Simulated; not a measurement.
## Al₃GaN₄ as a strained film

These are results of an electronic-structure code, DFT PBEsol, scalar-relativistic, plane waves, PAW, not measurements. (420 eV cutoff, 6×6×6 k-mesh, Gaussian smearing of 0.02 eV, no spin polarisation)

Reference structure (relaxed):

```
CELL_PARAMETERS angstrom
4.40699 0.00000 0.00000
0.00000 4.40699 0.00000
0.00000 0.00000 4.40699
ATOMIC_POSITIONS crystal
Al 0.50000 0.50000 0.00000
Al 0.50000 0.00000 0.50000
Al 0.00000 0.50000 0.50000
Ga 0.00000 0.00000 0.00000
N 0.74471 0.74471 0.25529
N 0.74471 0.25529 0.74471
N 0.25529 0.74471 0.74471
N 0.25529 0.25529 0.25529
```

The a-b plane is strained alike in both directions, as on a substrate, while c and the atoms relax within the symmetry that the strain leaves. Stress is positive in compression; energies are free energies at the smearing used, per atom.

| strain (%) | c (Å) | σ in plane (GPa) | ΔE (meV/atom) |
| --- | --- | --- | --- |
| -3.0 | 4.5434 | 9.17 | 17.61 |
| -1.5 | 4.4775 | 4.30 | 4.22 |
| +0.0 | 4.4070 | 0.03 | 0.00 |
| +1.5 | 4.3324 | -3.75 | 3.79 |
| +3.0 | 4.2520 | -7.03 | 14.63 |

Question: Get the biaxial modulus twice, from the stresses and from the energies of the innermost pair.

Answer: From stress: M = −Δσ/Δε = (4.30 − (-3.75)) / 0.030 = 268 GPa. Two in-plane directions each store σε/2, so the energy density is Mε²: M = (mean ΔE)/(V ε²) = 4.00 meV / (10.699 Å³ × 0.015²) × 0.16022 GPa Å³/meV = 267 GPa. The two agree.

Question: How well does Mε², with M from the stresses, predict the outermost points?

Answer: 16.1 meV predicted against 17.6 computed at -3.0 %; 16.1 meV predicted against 14.6 computed at +3.0 %. Compression costs more than stretching, the usual sign of bonds that stiffen as they shorten.

Question: How does c respond, and up to what thickness can a film with 1 % or 2 % misfit stay coherent on a thick substrate?

Answer: c answers with ε_c = −1.10 ε. In an isotropic solid that ratio is 2ν/(1 − ν), so ν = r/(2 + r) = 0.35. A film of thickness h stores Mε²h per area, 26.8 mJ/m² per nm at 1 %. The Matthews–Blakeslee balance for pure edge misfit dislocations, h = b/(8πf(1 + ν)) × (ln(h/b) + 1), with b taken as the in-plane vector a = 4.41 Å, solved by iteration, gives 4.2 nm at f = 1 % and 1.4 nm at 2 %. This is an isotropic estimate in which the moduli cancel; the real Burgers vector, glide system, anisotropy and slow kinetics can shift it by a factor of a few, mostly upward.

The film responds almost linearly near zero strain, but its c axis contracts more under in-plane tension than it expands under equal compression. This probably reflects the geometry of the tetrahedral network. Stiff, polar-covalent metal–nitrogen bonds resist stretching, so much of the strain is taken up by bond rotation and angle bending, and tilting bonds of nearly fixed length towards the plane shortens c progressively faster. The compensation is only partial: cell volume still falls under compression and rises under tension, so bond lengths must change too.

The modulus of 268 GPa belongs to a cube-face film. Zinc-blende-type nitrides are generally softest along the cube axes, where angle bending contributes most, so a film grown on the close-packed (111) plane should be stiffer. Likewise, 0.35 describes contraction along a cube axis rather than a polycrystalline average. The results support coherent elastic behaviour of this ordered cubic arrangement, but not its preference over wurtzite or a disordered alloy, the former being the usual form of both parent nitrides.

Time and hardware: 10 of the runs behind this (inputs of 8 atoms) took 3.3 to 31 s of wall time each (median 14 s), on 2 threads of Arm Neoverse V1 or Intel Xeon at 2.7 GHz. Among them: PBEsol single point, 3.3 s; PBEsol cell relaxation (4 runs), 26 to 31 s each. Launch command: `dft run input.yaml --threads 2 --pin off --max-ram 5120MiB --backend cpu --events-out ev --progress --plain --runs-dir out`. Each time covers all that its run computed. The hosts were shared, and the program was a development build.
